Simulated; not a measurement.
# HfH2: a tetragonal deformation path

One table from this session's results is given with a row withheld; the runs are named, their logs left out.

Program: an electronic-structure code. Level of theory: DFT LDA, scalar-relativistic, plane waves, PAW. These are calculated values, not measurements.

1 further run of the same task is left out (set aside as unsound or not needed).

### The system as given

The structure is tetragonal, space group I4/mmm (No. 139). Conventional cell: a = 3.478 Å, b = 3.478 Å, c = 4.361 Å, α = 90.00°, β = 90.00°, γ = 90.00°. Around Hf (site symmetry 4/mmm) lie 8 H at 2.05 Å. H (site symmetry -4m2) is surrounded by 4 Hf at 2.05 Å.

As a file:

```
Hf H
1.0
    -1.73900    1.73900    2.18050
     1.73900   -1.73900    2.18050
     1.73900    1.73900   -2.18050
Hf H
1 2
Direct
  0.00000 0.00000 0.00000
  0.75000 0.25000 0.50000
  0.25000 0.75000 0.50000
```

The structure comes from the Crystallography Open Database.

Set-up of the first run:

File input.yaml:

```yaml
crystal:
  lattice:
    - [-1.739, 1.739, 2.1805]
    - [1.739, -1.739, 2.1805]
    - [1.739, 1.739, -2.1805]
  atoms:
    - { symbol: Hf, position: [0.0, 0.0, 0.0] }
    - { symbol: H, position: [0.75, 0.25, 0.5] }
    - { symbol: H, position: [0.25, 0.75, 0.5] }
basis:
  ecutwfc: 420
kpoints:
  mp_grid: { grid: [8, 8, 8] }
hamiltonian:
  xc: lda
scf:
  occupations: { method: gaussian, width: 0.1 }
output:
  forces: true
  stress: true
  eigenvalues: true
```

Steps of the session up to this table: Probe: one point at the start; The reference: the undisturbed cell on the scan's mesh; At ρ = 0.850; At ρ = 1.200; Point ρ = 0.920; At ρ = 1.100; Point ρ = 0.960; ρ = 1.050; Point ρ = 0.800; At ρ = 1.300.

One of the session's tables, all rows but one given; the rest of the session is left out.

```
    ρ  ΔE (meV/atom)  pressure (GPa)
0.800           79.5           -11.2
0.850           37.7           -10.5
0.920            7.6            -9.4
0.960            1.1            -8.9
1.000            0.0            -8.4
1.050            3.6            -7.9
1.100            8.1            -7.7
1.200              ?               ?
1.300            3.0            -8.2
```

**Question.** Estimate the row for ρ = 1.200.

Worked estimate for «ΔE (meV/atom)». A straight line through the neighbours (1.100, 8.1) and (1.300, 3.0) gives 8.1 + (3.0 − 8.1) × (1.200 − 1.100) / (1.300 − 1.100) = 5.6; a parabola fitted to 3 rows on both sides gives 10.2.

The run gave: ΔE (meV/atom): 5.1; pressure (GPa): -7.8. In «ΔE (meV/atom)» the line misses by +0.5 and the parabola by +5.1.

Timing: 10 of the runs behind this (LDA single point; inputs of 3 atoms) took 1.7 to 10 s of wall time each (median 7.7 s), on one thread of Arm Neoverse V1 (where recorded). Some hosts were shared, so the times are rough. The program was a development build.
